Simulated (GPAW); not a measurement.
# MoW: equation of state with LDA

MoW:

```
W Mo
1.0
     1.57928   -2.23430    0.00000
     1.57928    2.23430    0.00000
     0.00000    0.00000    4.48659
W Mo
1 1
Direct
  0.50000 0.50000 0.50000
  0.00000 0.00000 0.00000
```

The cell comes from a database or a generator and needn't be the stable form of this composition.

```yaml
Program: GPAW 26.7.0
Task: equation of state
Functional: LDA
Potentials_or_basis: the program's PAW data sets (release 1.2.1) made for this functional
Cutoff: 600 eV
Basis: pw
k_mesh: 8 × 8 × 5
Occupations: fermi-dirac, width 0.05 eV
Spin: no spin polarisation
```

```yaml
Equilibrium_volume: 15.20 Å³/atom
Bulk_modulus_at_fixed_shape_and_positions: 312 GPa
Pressure_derivative_of_the_bulk_modulus: 4.2
```

Energy against volume, from the lowest point:
| volume (Å³/atom) | energy (meV/atom) |
| --- | --- |
| 14.881 | 6.91 |
| 15.198 | 0.00 |
| 15.515 | 5.95 |
| 15.831 | 23.47 |
| 16.148 | 51.38 |
| 16.465 | 88.61 |
| 16.781 | 134.21 |

It took 3.1 min on 1 thread of Arm Neoverse V2, with other jobs on the host, peak memory 0.31 GiB.

Caveat: the cell was scaled at fixed shape and fractional positions, which overstates the stiffness of a crystal with free parameters, most of all of layers and chains. Spin-orbit coupling is left out, which matters for the levels of W.
